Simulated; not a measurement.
## Li8PbO6: do the settings matter for the field gradients?

Cell: an entry of the Crystallography Open Database (COD) whose atoms were relaxed with PBE, the cell held.

Space group R-3:H (No. 148); a = 5.5430, c = 15.6300 Å, γ = 120.00°.

| site | Wyckoff | site symmetry | x | y | z |
| --- | --- | --- | --- | --- | --- |
| Li1 | 6c | 3. | 0.0000 | 0.0000 | 0.3488 |
| Li3 | 18f | 1 | 0.3165 | 0.3531 | 0.4545 |
| Pb | 3a | -3. | 0.0000 | 0.0000 | 0.0000 |
| O | 18f | 1 | 0.6806 | 0.6603 | 0.4177 |

One atom of each set is listed; the run and its k-mesh use a cell of 15 atoms with edges of 6.11, 6.11, 6.11 Å.

Reference run. The numbers come from a DFT calculation (PBE, plane waves and PAW, scalar-relativistic, 420 eV cutoff, Γ-centred 4×4×4 k-points, Fermi–Dirac smearing 0.02 eV).

Problem. The input is changed as follows: `total_charge`: not typed → 1; `scf.initial_density.chi_scale`: not typed → 0.3; `hamiltonian.dispersion`: not typed → d3bj. What happens to V_zz (10²¹ V/m²) and η?

Solution. 

```json
{"site": "Li1", "V_zz reference": "0.067", "η reference": "0.00", "V_zz changed": "0.060", "η changed": "0.00"}
{"site": "Li3", "V_zz reference": "-0.094", "η reference": "0.78", "V_zz changed": "0.080", "η changed": "0.96"}
{"site": "Pb", "V_zz reference": "-3.88", "η reference": "0.00", "V_zz changed": "-4.06", "η changed": "0.00"}
{"site": "O", "V_zz reference": "6.64", "η reference": "0.11", "V_zz changed": "7.21", "η changed": "0.18"}
```

The largest change of V_zz along a kept axis is on O, from 6.64 to 7.21. In per cent, |V_zz| changes by +5 on Pb, +9 on O (all sites that start above 2). On O V_xx and V_yy change places (or their axes turn by over 50°), so the two values of η hide a larger change. On Li3 the largest principal value lies along another axis in the second run, so the two V_zz can't be compared directly. The dispersion term itself leaves the density as it is. The changed cell holds a charge of +1 on a uniform background, so it isn't the neutral crystal. It has an odd number of electrons and no spin polarisation, so the extra carrier is shared by both spins and spread out, where a real one carries spin and can localise. The gap no longer holds the Fermi energy in the changed run, so its gradients also hang on the k-mesh and the smearing.

On the reference run: Spin–orbit coupling is left out, which by the program's warning shifts gradients at and beside heavy atoms such as Pb by some per cent, and by up to a factor of two. With these PAW files V_zz is typically within 2 to 3 % of all-electron values, but misses above 10 % occur on Li.

Timing: of two timed runs behind this (inputs of 15 atoms), the shorter needed 12 s of wall time and the longer 23 s, on one thread of Arm Neoverse V2. Launch command: `dft run input.yaml --threads 1 --pin off --max-ram 3072MiB --backend cpu --events-out ev --progress --plain --runs-dir out`. The hosts were shared, so the times are rough. The program was a development build.
